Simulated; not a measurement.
Theory: DFT PBE+D3(BJ), scalar-relativistic, plane waves, PAW. Settings: cutoff 420 eV, Γ-centred meshes spaced at most about 0.3 Å⁻¹ (2π included), Gaussian smearing. No spin polarisation.

Temperature and zero-point effects are left out.

Two forms of AlP were relaxed alike.

A.

```
CELL_PARAMETERS angstrom
3.72281 0.00000 0.00000
-1.86141 3.22405 0.00000
0.00000 0.00000 12.35111
ATOMIC_POSITIONS crystal
Al 0.33333 0.66667 0.07006
Al 0.33333 0.66667 0.30633
Al 0.66667 0.33333 0.80633
Al 0.66667 0.33333 0.57006
P 0.66667 0.33333 0.99440
P 0.00000 0.00000 0.22211
P 0.00000 0.00000 0.72211
P 0.33333 0.66667 0.49439
```

B.

```
CELL_PARAMETERS angstrom
0.00000 2.72599 2.72599
2.72599 0.00000 2.72599
2.72599 2.72599 0.00000
ATOMIC_POSITIONS crystal
Al 0.00000 0.00000 0.00000
P 0.25000 0.25000 0.25000
```

**Question.** Which is lower in energy, and by how much?

**Answer.** B is lower, by 187 meV/atom. A has space group P6_3mc (No. 186), 18.5 Å³/atom and a gap of 0.37 eV on its mesh; B has the zinc blende type, space group F-43m (No. 216), 20.3 Å³/atom and a gap of 1.57 eV. Counting P atoms around Al (those within 1.25 times the shortest such distance or 1.15 times the sum of covalent radii; a plus sign parts nearer from farther groups; a slash parts the counts of unlike sites), A has Al 4/3+3 and B has Al 4. The lower one is the more open, so pressure narrows the difference. In A, Al on its first site is surrounded by 3 P at 2.34 Å, 3 P at 2.85 Å and 1 Al at 2.92 Å; Al on its second site is surrounded by 4 P at 2.32–2.39 Å and 1 Al at 2.92 Å; P on its first site is surrounded by 4 Al at 2.32–2.34 Å; 1 more site not described. In B, around Al lie 4 P at 2.36 Å; around P lie 4 Al at 2.36 Å. Origin: A, invented; B, reached from a cell as deposited in COD, among other starts.

Kohn–Sham gaps at this level usually fall short of measured ones. Cells relaxed within their symmetry can be saddle points.
